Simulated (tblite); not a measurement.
# GFN1-xTB (tblite) on Te: a test of settings

Aim: start from a run with usual settings and see what each changed setting does to the results.

Method: GFN1-xTB (tblite), atoms fixed, no spin polarisation, in tblite 0.8.0.

## (1) The structure to begin with

The structure is trigonal, space group P3_121 (No. 152). Conventional cell: a = 4.471 Å, b = 4.471 Å, c = 5.949 Å, α = 90.00°, β = 90.00°, γ = 120.00°. Around Te (site symmetry 2) lie 2 Te at 2.85 Å.

Coordinates:

```xyz
3
Lattice="4.4713 0.0000 0.0000 -2.2356 3.8722 0.0000 0.0000 0.0000 5.9487" Properties=species:S:1:pos:R:3 pbc="T T T"
Te    1.1813    0.0000    1.9829
Te   -0.5906    1.0230    3.9658
Te    1.6450    2.8492    0.0000
```

The structure type (database structure) is imposed and need not be the compound's stable one.

## (2) The reference run

Input file run.py:

```python
import json
from ase import Atoms
from ase.build import make_supercell
from ase.units import Bohr, GPa, Hartree
from tblite.interface import Calculator

atoms = Atoms(['Te', 'Te', 'Te'],
              cell=[[4.471258, 0.0, 0.0], [-2.235629, 3.872223, 0.0], [0.0, 0.0, 5.948747]],
              scaled_positions=[[0.264192, -0.0, 0.333333], [-0.0, 0.264192, 0.666667], [0.735808, 0.735808, 0.0]],
              pbc=True)
cluster = make_supercell(atoms, [[3, 0, 0], [0, 3, 0], [0, 0, 2]])
calc = Calculator('GFN1-xTB', cluster.numbers, cluster.positions / Bohr, lattice=cluster.cell[:] / Bohr, periodic=cluster.pbc)
calc.set('temperature', 0.02 / Hartree)
calc.set('max-iter', 150)
res = calc.singlepoint()
levels = res.get('orbital-energies') * Hartree
nv = round(res.get('orbital-occupations').sum() / 2)
cells = len(cluster) // len(atoms)
out = {'energy_per_cell': res.get('energy') * Hartree / cells, 'homo': levels[nv - 1], 'lumo': levels[nv],
       'stress': (-res.get('virial') * Hartree / cluster.get_volume() / GPa).tolist(), 'charges': res.get('charges')[:len(atoms)].tolist(), 'electrons': 2 * nv / cells}
json.dump(out, open('results.json', 'w'))
for key, value in out.items():
    print(key, value)
```

On the command line:

```sh
$ python run.py
```

Log:

```text
------------------------------------------------------------
  cycle        total energy    energy error   density error
------------------------------------------------------------
      1     -206.3838478930  -2.0597377E+02   8.9641136E-02
      2     -206.3839939254  -1.4603248E-04   5.2655939E-02
      3     -206.3840698815  -7.5956091E-05   3.2246821E-04
      4     -206.3840698786   2.9650664E-09   1.6902182E-04
      5     -206.3840697910   8.7596391E-08   6.0451756E-05
      6     -206.3840698734  -8.2412782E-08   1.4872817E-05
------------------------------------------------------------

 total:                                   2.226 sec
energy_per_cell -311.9998108113801
homo -8.585677514638467
lumo -7.551684746132231
stress [[-8.218343657539943, 1.7454754864287854e-05, 6.533692391719241e-05], [1.745475486413061e-05, -8.218323671529298, -3.789850028894913e-05], [6.533692391697057e-05, -3.7898500288985846e-05, -12.425891359214829]]
charges [-5.072604801301117e-06, 2.267272980582824e-05, -2.688406769271734e-05]
electrons 18.0
```

Run time: 3.3 s. Hardware: 1 thread of Arm Neoverse N1, shared host; peak memory 0.12 GiB.

Gap 1.03 eV; pressure -9.6 GPa. The 54 atoms of the cluster fold only a few k-points onto the zone centre, so gap and energy may not be converged in the cluster's size.

## (3) Change: temperature = 0.3

Changes to run.py since step 2:

```diff
@@ -12,3 +12,3 @@
 calc = Calculator('GFN1-xTB', cluster.numbers, cluster.positions / Bohr, lattice=cluster.cell[:] / Bohr, periodic=cluster.pbc)
-calc.set('temperature', 0.02 / Hartree)
+calc.set('temperature', 0.3 / Hartree)
 calc.set('max-iter', 150)
```

On the command line:

```sh
$ python run.py
```

Log:

```text
------------------------------------------------------------
  cycle        total energy    energy error   density error
------------------------------------------------------------
      1     -206.4361254878  -2.0602605E+02   9.3748227E-02
      2     -206.4362905350  -1.6504722E-04   5.5029282E-02
      3     -206.4363761750  -8.5639963E-05   3.3558275E-04
      4     -206.4363761665   8.4843634E-09   1.7696327E-04
      5     -206.4363758722   2.9427679E-07   9.7555444E-05
      6     -206.4363761323  -2.6012086E-07   3.1012121E-05
      7     -206.4363761780  -4.5703700E-08   2.8394201E-06
------------------------------------------------------------

 total:                                   2.388 sec
energy_per_cell -312.0788845362352
homo -8.581412590695235
lumo -7.547221353129322
stress [[-8.165467437829893, 1.467293949311106e-05, 5.036623623633929e-05], [1.4672939493131528e-05, -8.165450587869982, -2.915616564584182e-05], [5.036623623650908e-05, -2.9156165645739834e-05, -11.690107025799435]]
charges [-2.5298315485811074e-06, -6.3391590280209575e-06, 2.9001581698662182e-06]
electrons 18.0
```

Run time: 3.5 s. Hardware: 1 thread of Arm Neoverse N1, shared host; peak memory 0.12 GiB.

Against the reference run the gap moves by 0.00 eV and the energy by -26.4 meV/atom. At a high electronic temperature the free energy holds a large −TS term.

## (4) Change: accuracy = 10.0

Changes to run.py since step 3:

```diff
@@ -12,4 +12,5 @@
 calc = Calculator('GFN1-xTB', cluster.numbers, cluster.positions / Bohr, lattice=cluster.cell[:] / Bohr, periodic=cluster.pbc)
-calc.set('temperature', 0.3 / Hartree)
+calc.set('temperature', 0.02 / Hartree)
 calc.set('max-iter', 150)
+calc.set('accuracy', 10.0)
 res = calc.singlepoint()
```

On the command line:

```sh
$ python run.py
```

Log:

```text
------------------------------------------------------------
  cycle        total energy    energy error   density error
------------------------------------------------------------
      1     -206.3838477751  -2.0597377E+02   8.9641108E-02
      2     -206.3839938075  -1.4603236E-04   5.2655923E-02
      3     -206.3840697635  -7.5956028E-05   3.2246821E-04
      4     -206.3840697606   2.9650664E-09   1.6902181E-04
------------------------------------------------------------

 total:                                   1.685 sec
energy_per_cell -311.99981064082044
homo -8.58556269462219
lumo -7.551567292017353
stress [[-8.218282734512693, 1.9078280542772623e-05, 4.727974901089129e-05], [1.9078280542674916e-05, -8.218260763161704, -2.6850265075662895e-05], [4.7279749011030485e-05, -2.6850265075136644e-05, -12.425832397250268]]
charges [1.5658065745036143e-05, 2.3778366783896998e-05, -4.5905036944321465e-05]
electrons 18.0
```

Wall time 2.8 s (1 thread of Arm Neoverse N1, shared host); peak memory 0.12 GiB.

Against the reference run the gap moves by 0.00 eV and the energy by 0.0 meV/atom.

## (5) Change: temperature = 0.001

Changes to run.py since step 4:

```diff
@@ -12,5 +12,4 @@
 calc = Calculator('GFN1-xTB', cluster.numbers, cluster.positions / Bohr, lattice=cluster.cell[:] / Bohr, periodic=cluster.pbc)
-calc.set('temperature', 0.02 / Hartree)
+calc.set('temperature', 0.001 / Hartree)
 calc.set('max-iter', 150)
-calc.set('accuracy', 10.0)
 res = calc.singlepoint()
```

On the command line:

```sh
$ python run.py
```

Log:

```text
------------------------------------------------------------
  cycle        total energy    energy error   density error
------------------------------------------------------------
      1     -206.3838478930  -2.0597377E+02   8.9641136E-02
      2     -206.3839939255  -1.4603248E-04   5.2655939E-02
      3     -206.3840698815  -7.5956090E-05   3.2246821E-04
      4     -206.3840698786   2.9650664E-09   1.6902182E-04
      5     -206.3840697910   8.7596362E-08   6.0451756E-05
      6     -206.3840698734  -8.2412868E-08   1.4872817E-05
------------------------------------------------------------

 total:                                   2.220 sec
energy_per_cell -311.99981081139043
homo -8.585677514629504
lumo -7.551684746123266
stress [[-8.21834365752822, 1.745475486591536e-05, 6.533692393741174e-05], [1.7454754865851948e-05, -8.218323671517568, -3.78985003046522e-05], [6.533692393745302e-05, -3.789850030471746e-05, -12.425891359219328]]
charges [-5.072605209335834e-06, 2.2672729345848963e-05, -2.6884068159746533e-05]
electrons 18.0
```

It took 3.3 s on 1 thread of Arm Neoverse N1, shared host; peak memory 0.12 GiB.

Against the reference run the gap moves by 0.00 eV and the energy by 0.0 meV/atom.

## (6) Change: max-iter = 2

Changes to run.py since step 5:

```diff
@@ -12,4 +12,4 @@
 calc = Calculator('GFN1-xTB', cluster.numbers, cluster.positions / Bohr, lattice=cluster.cell[:] / Bohr, periodic=cluster.pbc)
-calc.set('temperature', 0.001 / Hartree)
-calc.set('max-iter', 150)
+calc.set('temperature', 0.02 / Hartree)
+calc.set('max-iter', 2)
 res = calc.singlepoint()
```

On the command line:

```sh
$ python run.py
```

Log:

```text
[... start of the log left out ...]
------------------------------------------------------------
  cycle        total energy    energy error   density error
------------------------------------------------------------
      1     -206.3838478930  -2.0597377E+02   8.9641136E-02
      2     -206.3839939254  -1.4603248E-04   5.2655939E-02
------------------------------------------------------------

 total:                                   1.798 sec
tblite.exceptions.TBLiteRuntimeError: SCF not converged in 2 cycles
```

Run time: 2.9 s. Hardware: 1 thread of Arm Neoverse N1, shared host; peak memory 0.12 GiB.

The run did not converge.

## (7) Change: cluster = 1x1x1

Changes to run.py since step 6:

```diff
@@ -10,6 +10,6 @@
               pbc=True)
-cluster = make_supercell(atoms, [[3, 0, 0], [0, 3, 0], [0, 0, 2]])
+cluster = make_supercell(atoms, [[1, 0, 0], [0, 1, 0], [0, 0, 1]])
 calc = Calculator('GFN1-xTB', cluster.numbers, cluster.positions / Bohr, lattice=cluster.cell[:] / Bohr, periodic=cluster.pbc)
 calc.set('temperature', 0.02 / Hartree)
-calc.set('max-iter', 2)
+calc.set('max-iter', 150)
 res = calc.singlepoint()
```

On the command line:

```sh
$ python run.py
```

Log:

```text
------------------------------------------------------------
  cycle        total energy    energy error   density error
------------------------------------------------------------
      1     -11.32458437155  -1.1301802E+01   6.8400965E-02
      2     -11.32458910425  -4.7326918E-06   4.0186360E-02
      3     -11.32459158165  -2.4773995E-06   9.3283741E-05
      4     -11.32459158165   6.6968653E-13   5.4332836E-05
      5     -11.32459158157   7.0421891E-11   9.4330791E-06
------------------------------------------------------------

 total:                                   0.086 sec
energy_per_cell -308.1578330945331
homo -9.346315496616265
lumo -7.370755986810203
stress [[15.979710352527986, 9.607156017635861e-05, 0.00019037761908728617], [9.607156017686805e-05, 15.979854475643496, -0.00014165074037588696], [0.00019037761908721277, -0.00014165074037603633, -16.58770969824922]]
charges [-1.384229395225145e-05, -6.470914873782374e-06, 2.031320882098231e-05]
electrons 18.0
```

Run time: 1.2 s. Hardware: 1 thread of Arm Neoverse N1, shared host; peak memory 0.094 GiB.

Against the reference run the gap moves by +0.94 eV and the energy by +1280.7 meV/atom. One cell at the zone centre alone can't describe the crystal.

## (8) Change: cluster = 4x4x3

Changes to run.py since step 7:

```diff
@@ -10,3 +10,3 @@
               pbc=True)
-cluster = make_supercell(atoms, [[1, 0, 0], [0, 1, 0], [0, 0, 1]])
+cluster = make_supercell(atoms, [[4, 0, 0], [0, 4, 0], [0, 0, 3]])
 calc = Calculator('GFN1-xTB', cluster.numbers, cluster.positions / Bohr, lattice=cluster.cell[:] / Bohr, periodic=cluster.pbc)
```

On the command line:

```sh
$ python run.py
```

Log:

```text
------------------------------------------------------------
  cycle        total energy    energy error   density error
------------------------------------------------------------
      1     -550.4536807306  -5.4936014E+02   9.1216943E-02
      2     -550.4540899399  -4.0920929E-04   5.3565091E-02
      3     -550.4543025654  -2.1262552E-04   3.2906169E-04
      4     -550.4543025565   8.8308525E-09   1.7686669E-04
      5     -550.4543020953   4.6128150E-07   6.6538498E-05
      6     -550.4543022540  -1.5869557E-07   3.1917764E-05
      7     -550.4543025684  -3.1446791E-07   4.1680503E-06
------------------------------------------------------------

 total:                                  19.043 sec
energy_per_cell -312.05467741590473
homo -8.706624190257626
lumo -7.446258973067359
stress [[-8.605440658682452, 2.02703008501092e-05, 6.166213362737833e-05], [2.0270300850073587e-05, -8.605417151141832, -3.567645057702551e-05], [6.166213362735837e-05, -3.567645057673705e-05, -12.657693733228244]]
charges [6.791071458511766e-07, -3.5391452623545483e-06, -2.798517706847914e-06]
electrons 18.0
```

Wall time 20 s (1 thread of Arm Neoverse N1, shared host); peak memory 0.31 GiB.

Against the reference run the gap moves by +0.23 eV and the energy by -18.3 meV/atom. Another cluster folds other k-points onto the zone centre, and changes which images the real-space sums reach.

## (9) What moved

| change | ends | gap (eV) | energy (meV/atom) | pressure (GPa) | time |
| --- | --- | --- | --- | --- | --- |
| none | converged | 1.03 | 0 | -9.6 | 3.3 s |
| temperature = 0.3 | converged | 0.00 | -26.4 | +0.3 | 3.5 s |
| accuracy = 10.0 | converged | 0.00 | 0.0 | 0.0 | 2.8 s |
| temperature = 0.001 | converged | 0.00 | 0.0 | 0.0 | 3.3 s |
| max-iter = 2 | not converged | – | – | – | 2.9 s |
| cluster = 1x1x1 | converged | +0.94 | +1280.7 | +14.7 | 1.2 s |
| cluster = 4x4x3 | converged | +0.23 | -18.3 | -0.3 | 20 s |

The first row holds values, the others changes from it. Keys are the program's: temperature in eV (tblite) or K (CP2K), cutoffs in Ry, CUTOFP in Å. Among the numerical settings, cluster = 1x1x1 moves the energy most (+1280.7 meV/atom). 1 of the 6 changes gave no result. The changed runs test settings; they are no properties of the crystal.
